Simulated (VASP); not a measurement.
Write the native input for VASP 6.6.1 that does the following.

* Task: relaxation of cell and atoms
* Functional: revPBE
* Dispersion: D4
* Potentials or basis: VASP PAW PBE potentials, release 64 (Sn_d, Sr_sv, O)
* Cutoff: 600 eV
* k mesh: 5 × 5 × 5
* Occupations: fermi-dirac, width 0.05 eV
* Spin: no spin polarisation
* Further INCAR settings: ALGO = Fast; EDIFF = 1e-06; IBRION = 2; EDIFFG = -0.005; NSW = 40; ISIF = 3

The structure of Sr3SnO lies in POSCAR:

```
Sr3SnO
1.0
    5.1200000000      0.0000000000      0.0000000000
    0.0000000000      5.1200000000      0.0000000000
    0.0000000000      0.0000000000      5.1200000000
Sn Sr O
1 3 1
Direct
    0.0000000000      0.0000000000      0.0000000000
    0.5000000000      0.5000000000      0.0000000000
    0.5000000000      0.0000000000      0.5000000000
    0.0000000000      0.5000000000      0.5000000000
    0.5000000000      0.5000000000      0.5000000000
```

One way to write it, as run:

INCAR

```
SYSTEM = Sr3SnO
PREC = Accurate
ENCUT = 600
EDIFF = 1E-6
ISMEAR = -1
SIGMA = 0.05
LREAL = .False.
LASPH = .True.
NELM = 100
ALGO = Fast
ISIF = 3
LWAVE = .False.
LCHARG = .False.
GGA = RE
IVDW = 13
IBRION = 2
NSW = 40
EDIFFG = -0.005
```

KPOINTS

```
Automatic mesh
0
Gamma
  5 5 5
  0 0 0
```

Potentials or basis: VASP PAW PBE potentials, release 64 (Sn_d, Sr_sv, O).

The run is started by

```console
$ cat potpaw_PBE.64/Sn_d/POTCAR potpaw_PBE.64/Sr_sv/POTCAR potpaw_PBE.64/O/POTCAR > POTCAR
$ mpirun -np 1 vasp_std > vasp.out
```

Results of the run:

```
Relaxed volume                         : 27.60 Å³/atom
Relaxed cell                           : a = 5.167 Å, b = 5.167 Å, c = 5.167 Å, α = 90.00°, β = 90.00°, γ = 90.00°
Space group after relaxing (to 0.05 Å) : Pm-3m (No. 221)
Energy gained by relaxing              : 3.0 meV/atom
Ionic steps                            : 3
Pressure after relaxing                : 0.0 GPa
Band gap on the k mesh                 : none (metal or under the smearing width)
Dispersion energy per atom             : -0.259 eV
```

Caveat: the PAW data sets were made with another functional, which shifts forces and pressure a little; pairwise dispersion overbinds metals, which lowers pressure and volume.

It took 5.3 min on 1 thread of Intel(R) Xeon(R) Platinum 8488C (Sapphire Rapids), on a shared host, peak memory 0.3 GiB.
